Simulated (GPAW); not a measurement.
# AlP (F-43m) in GPAW: notebook, part 2 of 2

GPAW 26.7.0.

## 4. Single point, revPBE

File run.py:

```python
from ase import Atoms
from ase.dft.bandgap import bandgap
from ase.io import write
from ase.units import GPa
from gpaw import GPAW, PW

atoms = Atoms(['P', 'Al'],
              cell=[[0.0, 2.7255, 2.7255],
                    [2.7255, 0.0, 2.7255],
                    [2.7255, 2.7255, 0.0]],
              scaled_positions=[[0.75, 0.75, 0.75],
                                [0.0, 0.0, 0.0]],
              pbc=True)

calc = GPAW(mode=PW(600),
            xc='revPBE',
            kpts={'size': (8, 8, 8), 'gamma': True},
            occupations={'name': 'fermi-dirac', 'width': 0.05},
            nbands=11,
            convergence={'density': 1e-05, 'energy': 1e-05},
            maxiter=150,
            txt='gpaw.txt')
atoms.calc = calc
energy = atoms.get_potential_energy()
forces = atoms.get_forces()
stress = atoms.get_stress()
calc.write('gs.gpw')
write('result.traj', atoms)
print(f'Energy: {energy:.6f} eV')
print('Forces (eV/A):')
print(forces.round(4))
print('Stress (GPa):', (stress / GPa).round(3))
print('Fermi level:', round(calc.get_fermi_level(), 4), 'eV')
print(f'Gap: {bandgap(calc)[0]:.4f} eV, direct: {bandgap(calc, direct=True)[0]:.4f} eV')
```

Potentials or basis: the program's PAW data sets (release 1.2.1) made for this functional, pw.

Run with:

```bash
OMP_NUM_THREADS=1 python run.py
```

Results (log left out):

- Free energy: -9.8127 eV
- Pressure: 4.2 GPa
- Band gap on the k mesh: 1.62 eV, indirect (least direct gap 3.44 eV)

Levels at points of the mesh, in eV from the valence-band top:
| k point | band 2 | band 3 | band 4 | band 5 | band 6 | band 7 |
| --- | --- | --- | --- | --- | --- | --- |
| (0.00, 0.00, 0.00) | 0.00 | 0.00 | 0.00 | 3.44 | 4.59 | 4.59 |
| (0.50, 0.50, 0.00) | -5.30 | -2.11 | -2.11 | 1.62 | 2.53 | 11.18 |
| (0.50, 0.50, 0.50) | -5.53 | -0.77 | -0.77 | 2.91 | 4.84 | 4.84 |

## 5. Single point, vdW-DF-cx

run.py: that of step 4 with these lines changed.

```diff
@@ -3,3 +3,2 @@
 from ase.io import write
-from ase.units import GPa
 from gpaw import GPAW, PW
@@ -15,3 +14,3 @@
 calc = GPAW(mode=PW(600),
-            xc='revPBE',
+            xc={'name': 'vdW-DF-cx', 'backend': 'libvdwxc'},
             kpts={'size': (8, 8, 8), 'gamma': True},
@@ -25,3 +24,2 @@
 forces = atoms.get_forces()
-stress = atoms.get_stress()
 calc.write('gs.gpw')
@@ -31,3 +29,2 @@
 print(forces.round(4))
-print('Stress (GPa):', (stress / GPa).round(3))
 print('Fermi level:', round(calc.get_fermi_level(), 4), 'eV')
```

Potentials or basis: GPAW PAW data sets (gpaw-data 1.2.1), pw.

Run with:

```bash
OMP_NUM_THREADS=1 python run.py
```

It converged, with:

```yaml
Free_energy: 3.0621 eV
Band_gap_on_the_k_mesh: 1.51 eV, indirect (least direct gap 3.39 eV)
```

Levels at points of the mesh, in eV from the valence-band top:
```
           k point  band 1  band 2  band 3  band 4  band 5  band 6  band 7
(0.00, 0.00, 0.00)  -11.51    0.00    0.00    0.00    3.39    4.57    4.57
(0.50, 0.50, 0.00)   -9.13   -5.30   -2.12   -2.12    1.51    2.46   11.12
(0.50, 0.50, 0.50)   -9.80   -5.55   -0.76   -0.76    2.86    4.79    4.79
```

Caveat: the PAW data sets were made with another functional, which shifts forces and pressure a little.

## 6. Single point, PW91

run.py: that of step 5 with these lines changed.

```diff
@@ -3,3 +3,6 @@
 from ase.io import write
-from gpaw import GPAW, PW
+from ase.units import GPa
+from gpaw import GPAW, PW, setup_paths
+
+setup_paths.insert(0, '.')
 
@@ -14,3 +17,3 @@
 calc = GPAW(mode=PW(600),
-            xc={'name': 'vdW-DF-cx', 'backend': 'libvdwxc'},
+            xc='GGA_X_PW91+GGA_C_PW91',
             kpts={'size': (8, 8, 8), 'gamma': True},
@@ -24,2 +27,3 @@
 forces = atoms.get_forces()
+stress = atoms.get_stress()
 calc.write('gs.gpw')
@@ -29,2 +33,3 @@
 print(forces.round(4))
+print('Stress (GPa):', (stress / GPa).round(3))
 print('Fermi level:', round(calc.get_fermi_level(), 4), 'eV')
```

Potentials or basis: PAW data sets generated in the run's folder for this functional, pw.

Run with:

```bash
gpaw-setup -f GGA_X_PW91+GGA_C_PW91 Al P
OMP_NUM_THREADS=1 python run.py
```

gpaw.txt:

```text
__  _  _
 | _ |_)|_||  |
 |__||  | ||/\| - 26.7.0

Input parameters:
  mode=PW(ecut=600.0),
  convergence={'density': 1e-05, 'energy': 1e-05},
  kpts=MonkhorstPack(size=(8, 8, 8), gamma=True),
  maxiter=150,
  nbands=11,
  occupations=Occupations(name='fermi-dirac', width=0.05),
  xc=XC(name='GGA_X_PW91+GGA_C_PW91')

Diagonalizing LCAO Hamiltonian
Converting LCAO to pw mode

                    P

       Al

Atoms  # Å, Bohr magnetons
|   | symbol |        x |        y |        z |    initial magnetic moments |
|---|--------|----------|----------|----------|-----------------------------|
| 0 |      P | 4.088250 | 4.088250 | 4.088250 | ( 0.0000,  0.0000,  0.0000) |
| 1 |     Al | 0.000000 | 0.000000 | 0.000000 | ( 0.0000,  0.0000,  0.0000) |

Unit cell  # Å
| periodic |        x |        y |        z |  lengths |    angles |
|----------|----------|----------|----------|----------|-----------|
|      yes | 0.000000 | 2.725500 | 2.725500 | 3.854439 | 60.000000 |
|      yes | 2.725500 | 0.000000 | 2.725500 | 3.854439 | 60.000000 |
|      yes | 2.725500 | 2.725500 | 0.000000 | 3.854439 | 60.000000 |

Number of symmetries: 24
Symmetry operations  # r_c * U_cc + t_c -> r_c
|    | kind |            matrix            |
|----|------|------------------------------|
|  0 |  E   |  1, 0, 0,  0, 1, 0,  0, 0, 1 |
|  1 |  σ   |  1, 0, 0,  0, 0, 1,  0, 1, 0 |
|  2 |  σ   |  1, 0,-1,  0, 1,-1,  0, 0,-1 |
|  3 |  C3  |  1, 0,-1,  0, 0,-1,  0, 1,-1 |
|  4 |  C3  |  1,-1, 0,  0,-1, 1,  0,-1, 0 |
|  5 |  σ   |  1,-1, 0,  0,-1, 0,  0,-1, 1 |
|  6 |  σ   |  0, 1, 0,  1, 0, 0,  0, 0, 1 |
|  7 |  C3  |  0, 1, 0,  0, 0, 1,  1, 0, 0 |
[... 146 lines left out ...]

SCF iterations
|iter     | |      energy | eigst |  dens |
|---------|-|-------------|-------|-------|
|iter:   1| |  -10.604613 | -0.22 |       |
|iter:   2| |  -10.557452 | -2.33 | -0.77 |
|iter:   3| |  -10.356127 | -1.76 | -0.81 |
|iter:   4| |  -10.357860 | -3.33 | -1.48 |
|iter:   5| |  -10.358241 | -4.37 | -2.05 |
|iter:   6| |  -10.358287 | -5.76 | -2.76 |
|iter:   7| |  -10.358288c| -7.31 | -3.67 |
|iter:   8| |  -10.358288c| -8.54c| -4.16 |
|iter:   9| |  -10.358288c| -9.12c| -5.22c|

Converged in 9 steps
Energy contributions relative to reference atoms: (reference = -15913.538890)

Energy contributions:
  Kinetic:          15.128053
  Coulomb:         -13.227981
  Zero:             -0.021792
  External:          0.000000
  Xc:              -12.236569
  Entropy:          -0.000000
  Spinorbit:         0.000000
  ----------------------------
  Free energy:     -10.358288
  Extrapolated:    -10.358288

dipole moment: (-6.435292, -6.435292, -6.435292)  # |e|*Ang

Fermi level: 5.055
Eigenvalues  # (at kpt = [0.000, 0.000, 0.000])
| band index |      eig [eV] | occ [0-2] |
|------------|---------------|-----------|
|          0 |        -7.275 |     2.000 |
|          1 |         4.254 |     2.000 |
|          2 |         4.254 |     2.000 |
|          3 |         4.254 |     2.000 |
|          4 |         7.588 |     0.000 |
|          5 |         8.833 |     0.000 |
|          6 |         8.833 |     0.000 |
|          7 |         8.833 |     0.000 |
|          8 |        13.090 |     0.000 |
|          9 |        13.090 |     0.000 |
|         10 |        14.590 |     0.000 |

Gap: 1.582 eV
Transition (v -> c):
  (s=0, k=0, n=3, [0.00, 0.00, 0.00]) -> (s=0, k=24, n=4, [0.50, 0.50, 0.00])
Direct/indirect transitions are different
Direct gap: 3.334 eV
Transition at: (s=0, k=0, n=3, [0.00, 0.00, 0.00])

Forces  # eV/Ang
|        x |        y |       z |
|----------|----------|---------|
| -0.00000 |  0.00000 | 0.00000 |  # P    0
| -0.00000 | -0.00000 | 0.00000 |  # Al   1

Stress tensor  # eV/Ang^3
|         x |         y |         z |
|-----------|-----------|-----------|
| -0.016990 | -0.000000 |  0.000000 |
| -0.000000 | -0.016990 |  0.000000 |
|  0.000000 |  0.000000 | -0.016990 |

# Writing to gs.gpw (mode='')
```

Hardware: 1 thread of Arm Neoverse V1, shared host.

Results:

| Property | Result |
| --- | --- |
| Free energy | -10.3583 eV |
| Pressure | 2.7 GPa |
| Band gap on the k mesh | 1.58 eV, indirect (least direct gap 3.33 eV) |

## 7. Overview

```csv
level,potentials or basis,older calculator (legacy_gpaw),gap on the mesh (eV),pressure (GPa)
vdW-DF2,"GPAW PAW data sets (gpaw-data 1.2.1), pw",-,1.93,-
optB88-vdW,"GPAW PAW data sets (gpaw-data 1.2.1), pw",yes,1.67,-
revPBE,"the program's PAW data sets (release 1.2.1) made for this functional, pw",-,1.62,4.2
vdW-DF-cx,"GPAW PAW data sets (gpaw-data 1.2.1), pw",-,1.51,-
PW91,"PAW data sets generated in the run's folder for this functional, pw",-,1.58,2.7
```

Alike in all rows: task single point; no spin polarisation; cell as given; k mesh 8 × 8 × 8; cutoff (eV) 600; smearing fermi-dirac 0.05 eV.

Caveats: the PAW data sets were made with another functional, which shifts forces and pressure a little (some runs).

Total energies depend on the potentials used, so only differences within one code and one set of settings carry meaning.

## 8. How close it comes

Step 2. Measured gap of AlP: 2.505 eV (indirect; 4.2 K; a printed reference work, data compilation). This calculation gives 1.93 eV (-0.58 eV). The value is that of vdW-DF2 on a finite k mesh, which can miss the band edges, without temperature or zero-point motion.

Step 3. A measured gap of AlP is 2.505 eV (indirect; 4.2 K; a printed reference work, data compilation); the calculated 1.67 eV misses it by -0.84 eV. The value is that of optB88-vdW on a finite k mesh, which can miss the band edges, without temperature or zero-point motion.

Step 4. A measured gap of AlP is 2.505 eV (indirect; 4.2 K; a printed reference work, data compilation); the calculated 1.62 eV misses it by -0.88 eV. The value is that of revPBE on a finite k mesh, which can miss the band edges, without temperature or zero-point motion. Semilocal functionals fall short of measured gaps as a rule.

Step 5. Against the measured gap of AlP, 2.505 eV (indirect; 4.2 K; a printed reference work, data compilation), the calculated 1.51 eV is off by -1.00 eV. The value is that of vdW-DF-cx on a finite k mesh, which can miss the band edges, without temperature or zero-point motion.

Step 6. A measured gap of AlP is 2.505 eV (indirect; 4.2 K; a printed reference work, data compilation); the calculated 1.58 eV misses it by -0.92 eV. The value is that of PW91 on a finite k mesh, which can miss the band edges, without temperature or zero-point motion. Semilocal functionals fall short of measured gaps as a rule.
